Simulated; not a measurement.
Structure: LiTaS2 (P6_3/mmc) from a database of computed structures, at its r2SCAN minimum. The symmetry is P6_3/mmc (No. 194, hexagonal); a = 3.348 Å, c = 12.916 Å in the conventional setting, 15.67 Å³ an atom. Around Li lie 6 S at 2.55 Å; around Ta lie 6 S at 2.49 Å; around S lie 3 Ta at 2.49 Å and 3 Li at 2.55 Å.

```cif
data_structure
_symmetry_space_group_name_H-M 'P 1'
_symmetry_Int_Tables_number 1
_cell_length_a 3.3482
_cell_length_b 3.3482
_cell_length_c 12.9157
_cell_angle_alpha 90.000
_cell_angle_beta 90.000
_cell_angle_gamma 120.000
_cell_volume 125.39
loop_
_atom_site_label
_atom_site_type_symbol
_atom_site_fract_x
_atom_site_fract_y
_atom_site_fract_z
_atom_site_occupancy
Li1 Li 0.00000 0.00000 0.50000 1
Li2 Li 0.00000 0.00000 0.00000 1
Ta1 Ta 0.00000 0.00000 0.75000 1
Ta2 Ta 0.00000 0.00000 0.25000 1
S1 S 0.66667 0.33333 0.62830 1
S2 S 0.33333 0.66667 0.37170 1
S3 S 0.33333 0.66667 0.12830 1
S4 S 0.66667 0.33333 0.87170 1
```

The questions ask for values computed with an electronic-structure code on this geometry. Calculated for a static, non-magnetic cell.

Q: What gap does PBE give, and where are the band edges?

A: With PBE the valence top lies at Γ and the conduction bottom at K–Γ (0.50 of the way from K), 0.73 eV higher; the smallest vertical gap, at Γ–M (0.20 of the way from Γ), is 1.63 eV.

Q: How does the gap change from PBE to PBE+SOC (12×12×2)?

A: With PBE+SOC the valence top lies at Γ and the conduction bottom at K–Γ (0.48 of the way from K), 0.71 eV higher; the smallest vertical gap, at H, is 1.50 eV. The gap differs by -0.02 eV from PBE's.

Q: Estimate the gap with r2SCAN on 12×12×2.

A: The r2SCAN gap is indirect, 0.86 eV (Γ to K–Γ (0.48 of the way from K)), below the direct gap of 1.76 eV at Γ–M (0.17 of the way from Γ). The gap differs by +0.13 eV from PBE's.

Q: How does the gap change from PBE to HSE06 (6×6×2)?

A: The HSE06 gap is indirect, 1.14 eV (Γ to K–Γ (0.48 of the way from K)), below the direct gap of 2.13 eV at Γ–M (0.20 of the way from Γ). The gap differs by +0.41 eV from PBE's.

Q: What are ε∞ and the Born charges with r2SCAN?

A: ε∞: 13.20 along x and y, 6.27 along z. Born charges, averaged over directions: Li +1.39, Ta +0.20, S -0.80 e.

Only the levels marked +SOC include spin-orbit coupling.

Where an edge lies off the special points, it is a point of the mesh or the k point where a search put PBE's edge or least direct gap, reused for the other functionals, whose own edges may lie a little apart.

The meshes of the hybrids are coarse, so their gaps aren't converged to the digits shown.

Cost: 7 timed runs behind this (inputs of 8 atoms) took 3.2 to 99 s of wall time each (median 14 s), on 4 threads of Intel Xeon Platinum 8488C (Sapphire Rapids). Of these: PBE band structure, 3.2 s; r2SCAN single point, 4.2 s; PBE relaxation, 6.7 s; r2SCAN relaxation, 18 s; HSE06 single point, 68 s. Launch command: `dft run input.yaml --threads 4 --pin off --max-ram 5529MiB --backend cpu --events-out ev --progress --plain --runs-dir out`. This isn't a like-for-like benchmark. The hosts were shared, so the times are rough. The program was a development build.
